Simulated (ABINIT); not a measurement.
**SiO2 in ABINIT: convergence with cutoff**

Input of the first run (cutoff 9 Ha); the others differ in this setting and in those tied to it:

run.abi

```
# Pseudopotentials
pp_dirpath "./"
pseudos "Si.LDA_PW-JTH.xml, O.LDA_PW-JTH.xml"

# Structure
acell 3*1.0
rprim
     9.5630010593     0.0000000000     0.0000000000
    -4.7815005296     8.2818018537     0.0000000000
     0.0000000000     0.0000000000    10.4716401157
ntypat 2
znucl 14 8
natom 9
typat 1 1 1 2 2 2 2 2 2
xcart
     4.8245818494    -0.0269489832    -0.0291739894
     2.4561085956     4.1641148175     6.9525826250
    -2.3682007083     4.1555265889     3.5228482244
    -1.7426752460     6.4561117623     1.8276258210
    -0.0068136383     3.4375523408     5.2940319052
     2.9817389488     1.7474684729     8.6673765238
     6.6329549127     1.8053499861     1.6570218603
     4.6136650795     4.8946691226     5.2146254583
     1.8105486460     6.5970597480     8.6803823008
chkprim 0
chksymtnons 0
tolsym 1.0e-6

# Plane-wave basis
ecut 9.0
pawecutdg 58.8
pawovlp 30

# k points
kptopt 1
ngkpt 4 4 4
nshiftk 1
shiftk 0.0 0.0 0.0

# Exchange and correlation
ixc 7

# Bands and occupations
nband 30
occopt 7
tsmear 0.05 eV

# SCF cycle
nstep 100
tolvrs 1.0e-9

# Output
iomode 3
prtwf 0
prtden 0
prteig 0
prtebands 0
enunit 2
prtvol 2
```

Potentials or basis: JTH PAW LDA v2.0.

Run with:

```sh
$ mpirun --bind-to none -np 4 abinit run.abi > log 2>&1
```

The cell isn't the ideal one: atoms moved at random, drawn with an rms of 0.05 Å.

The cell comes from a database or a generator and needn't be the stable form of this composition.

Hardware: 4 MPI ranks on Arm Neoverse V2, with other jobs on the host.

Task: The values tried are 9 Ha, 11.5 Ha, 14 Ha, 16 Ha, 19.5 Ha, 23 Ha, 26.5 Ha, 31 Ha, 37 Ha, loosest first. From which on does the largest force stay within 0.005 eV/Å of the tightest run that finished?

Result: From 19.5 Ha on.

```tsv
cutoff	energy less the tightest run, at zero smearing (meV/atom)	largest force (eV/Å)	gap on the mesh (eV)	SCF cycles	CPU time (s)
9 Ha	4301.29	5.576	4.854	15	60
11.5 Ha	1189.37	5.243	5.224	15	87
14 Ha	293.89	5.171	5.309	15	120
16 Ha	87.63	5.212	5.341	15	140
19.5 Ha	24.35	5.207	5.350	17	220
23 Ha	22.15	5.207	5.350	17	290
26.5 Ha	15.31	5.204	5.351	17	340
31 Ha	5.00	5.204	5.354	17	410
37 Ha	0.00	5.204	5.355	17	550
```

Against the tightest run, the gap on the mesh stays within 0.01 eV from 19.5 Ha on. Not settled before the last step: the energy (to 1 meV/atom). The tightest run that finished is the yardstick and may itself not be fully converged.

Caveat, for the tightest run too: the atomic spheres overlap.
